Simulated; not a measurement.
**YN (Fm-3m): gap, valleys and masses**

```
CELL_PARAMETERS angstrom
0.00000 2.44802 2.44802
2.44802 0.00000 2.44802
2.44802 2.44802 0.00000
ATOMIC_POSITIONS crystal
Y 0.00000 0.00000 0.00000
N 0.50000 0.50000 0.50000
```

Level of theory, where no other is named: r²SCAN, all-electron LAPW, scalar-relativistic. k mesh 8×8×8, fixed occupations, basis error target 1 meV/atom. The cell was relaxed by PAW under this functional.

Extrema are searched on a 14×14×14 mesh and refined by Newton steps; masses come from band slopes 0.005 Å⁻¹ away, 1/m* = (1/ħ²) d²E/dk², negative for holes (the finite step makes the lightest masses up to about 3 % heavy). k is in units of the reciprocal vectors.

Task: Where are the band edges, and is the gap direct?

Result: The valence maximum lies at Gamma (0.000, 0.000, 0.000) and the conduction minimum at X (0.000, -0.500, -0.500), so the generalised Kohn-Sham gap of 0.580 eV is indirect; the least direct gap on the mesh is 0.982 eV.

Task: What are the electron masses at the edge?

Result: The principal masses are 0.147, 0.147, 1.26 mₑ. One valley has a density-of-states mass (m₁m₂m₃)^(1/3) = 0.301; 3 valleys give N^(2/3) times that, 0.626; the direction-averaged conductivity mass 3/Σ(1/mᵢ) is 0.208 mₑ.

Task: Several bands lie at or near the hole edge, or its surface isn't an ellipsoid. What are the masses by direction?

Result: 

| direction | branch from the edge | its level at the point (eV from the edge) | m*/mₑ |
| --- | --- | --- | --- |
| 100 | 1 | 0.000 | -1.06 |
| 100 | 2 | 0.000 | -1.06 |
| 100 | 3 | 0.000 | -0.17 |
| 110 | 1 | 0.000 | -1.06 |
| 110 | 2 | 0.000 | -0.389 |
| 110 | 3 | 0.000 | -0.234 |
| 111 | 1 | 0.000 | -0.493 |
| 111 | 2 | 0.000 | -0.493 |
| 111 | 3 | 0.000 | -0.269 |
| 11-2 | 1 | 0.000 | -0.673 |
| 11-2 | 2 | 0.000 | -0.559 |
| 11-2 | 3 | 0.000 | -0.222 |

Task: Along the Cartesian direction 111 the conduction slope is 0.1829 eV·Å one step out. What is it four steps out, and what does that say?

Result: 0.7231 eV·Å, 3.953 times the first; a parabola would give 4, so the band is nearly parabolic here.

Task: What gap does PAW give in the same cell?

Result: 0.580 eV, 0 meV from the LAPW value.

Task: Cells strained by ±0.5 % (all lengths, zz alone, equal engineering shears γ in yz, zx, xy; ions relaxed) give deformation potentials. How do the edge levels move, in eV per unit strain against the centre of the top valence set?

Result: 

```csv
point,k,side,bands,level (eV),d/dlnV,d/dε_zz,d/dγ,split/ε_zz,split/γ
Gamma,0.00 0.00 0.00,valence,3,0.000,0.00,0.00,0.00*,4.31,6.79
X,0.00 -0.50 -0.50,valence,2,-0.402,-0.84,-2.00,0.00*,4.85,5.83
X,0.00 -0.50 -0.50,conduction,1,0.580,1.67,0.68,0.00*,–,–
X,-0.50 -0.50 0.00,valence,2,-0.402,-0.84,1.48,0.00*,0.00,5.83
X,-0.50 -0.50 0.00,conduction,1,0.580,1.67,3.65,0.00*,–,–
L,-0.50 0.00 0.00,valence,2,-2.284,2.79,2.79,-2.39,0.34,11.79
L,-0.50 0.00 0.00,conduction,1,6.211,-5.36,-5.36,1.28,–,–
L,-0.50 -0.50 -0.50,valence,2,-2.284,2.79,2.79,7.16,0.34,0.00
L,-0.50 -0.50 -0.50,conduction,1,6.211,-5.36,-5.36,-4.19,–,–
```

For the triplet at Γ the single level moves against the pair by 3bε_zz and by 3√3 d (γ/2), so b = -1.44 eV and d = -2.61 eV.

Sets with another level within 0.15 eV are left out, since it mixes in under strain; the reference set stays in any case. Entries marked * vanish by symmetry to first order; what they show is the residue of the finite step. These cells use a basis error target of 0.5 meV/atom.

Known limits: no spin-orbit coupling on heavy atoms; semilocal gaps are low, and what follows the gap (onsets, screening, light masses) shifts with it; without spin-orbit coupling, bands that meet at the valence top are not the light and heavy holes of experiment; the frozen-core PAW files of the compared runs were fitted under PBE, their cores solved anew for this functional.

Cost: 12 timed runs behind this (inputs of 2 atoms) took 2.5 to 43 s of wall time each (median 15 s), on one thread of Arm Neoverse V2. Of these: r2SCAN band structure, 43 s. Launch command: `dft run input.yaml --threads 1 --pin off --max-ram 3072MiB --backend cpu --events-out ev --progress --plain --runs-dir out`. The hosts were shared, so the times are rough. The program was a development build.
